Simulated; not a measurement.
# CaF2 (P4/mmm), a sublattice moved along a line

Theory: DFT LDA, scalar-relativistic, plane waves, PAW. Cutoff 420 eV, Γ-centred 6×6×8 k-points, Gaussian smearing of 0.05 eV. No spin polarisation. Energies are free energies at this smearing, counted from the undisturbed cell; pressure is positive in compression.

Reference structure (as given, not relaxed at this level; it stands at -8.1 GPa; this form isn't the usual structure):

```
Ca F
1.0
     3.74957    0.00000    0.00000
     0.00000    3.74957    0.00000
     0.00000    0.00000    3.02289
Ca F
1 2
Direct
  0.00000 0.00000 0.50000
  0.00000 0.50000 0.00000
  0.50000 0.00000 0.00000
```

Every F atom is moved by x along the Cartesian unit vector (0.577, 0.577, 0.577); the cell and all other atoms stay fixed. At -8 GPa the given cell is far from its own equilibrium, so these figures belong to a strongly strained crystal.

```tsv
x (Å)	ΔE (meV/cell)	force along x on the moved atoms (eV/Å)	pressure (GPa)
-0.3000	103.5	0.85	-5.0
-0.1500	21.4	0.31	-7.4
0.0000	0.0	0.00	-8.1
0.0375	1.3	-0.07	-8.1
0.0750	5.1	-0.14	-7.9
0.1125	11.7	-0.22	-7.7
0.1875	34.8	-0.41	-7.0
0.2250	52.4	-0.53	-6.4
0.2625	75.0	-0.68	-5.8
```

By symmetry 0.3000 repeats -0.3000, -0.2250 repeats 0.2250, 0.1500 repeats -0.1500, -0.0750 repeats 0.0750 in energy, with the opposite slope along the path.

Cost: 9 of the runs behind this (LDA single point; inputs of 3 atoms) needed 4.3 to 12 s of wall time each (median 11 s), on one thread of Intel Xeon at 2.5 GHz (Skylake/Cascade Lake). Launch command: `dft run input.yaml --threads 1 --pin off --max-ram 2560MiB --backend cpu --events-out ev --progress --plain --runs-dir out`. The hosts were shared with other jobs. The program was a development build.
